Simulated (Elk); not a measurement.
The cell is COD entry 1008984, as deposited and not checked against the literature; nothing was relaxed. The listed cell was then made from it by scaling, straining or moving an atom.

A run on HoAs: DFT, PBE, all-electron APW+lo, Dirac cores, scalar-relativistic bands (Elk 11.2.3 with local patches). The input:

```
tasks
  0
  110
  115
  15

xctype
  20

rgkmax
  8.0

gmaxvr
  16.0

lmaxapw
  10

lmaxo
  7

lmaxi
  3

nrmtscf
  2.0

nempty
  8

epspot
  1e-06

epsengy
  1e-05

maxscl
  120

hmaxvr
  6.0

lradstp
  4

swidth
  0.003

reducebf
  0.5

spinpol
  .true.

tforce
  .true.

sppath
  './'

avec
  -0.16352745019 5.36915128139 5.36915128139
  5.36915128139 -0.16352745019 5.36915128139
  5.36915128139 5.36915128139 -0.16352745019

atoms
  2
  'Ho.in'
  1
  0.500000000000 0.500000000000 0.500000000000   0.000 0.000 -0.500
  'As.in'
  1
  0.000000000000 0.000000000000 0.000000000000   0.000 0.000 0.000

ngridk
  9 9 9
```

Sphere radii set in the species files: As 2.32, Ho 2.71 bohr.

Total energy and RMS change of the potential by loop (first and last loops):

| loop | E (Ha) | RMS ΔV (Ha) |
| --- | --- | --- |
| 1 | -14884.197192 | – |
| 2 | -14886.739986 | 3.04e+00 |
| 3 | -14874.801069 | 3.01e+00 |
| 4 | -14926.583613 | 1.81e+00 |
| 5 | -14824.595171 | 4.04e+00 |
| 113 | -14890.522163 | 2.75e-02 |
| 114 | -14890.768222 | 2.12e-02 |
| 115 | -14890.064408 | 1.69e-01 |
| 116 | -14888.443752 | 3.02e-01 |
| 117 | -14889.677350 | 1.04e-02 |
| 118 | -14889.645142 | 2.13e-02 |
| 119 | -14889.821855 | 6.67e-03 |
| 120 | -14889.752927 | – |

**Question.** Is the run sound, and if not, why?

**Answer.** No. The loop stopped after 120 iterations without meeting its targets.

The Elk run behind this (2 atoms in its input) lasted 30 min of wall time on one thread (processor not recorded).
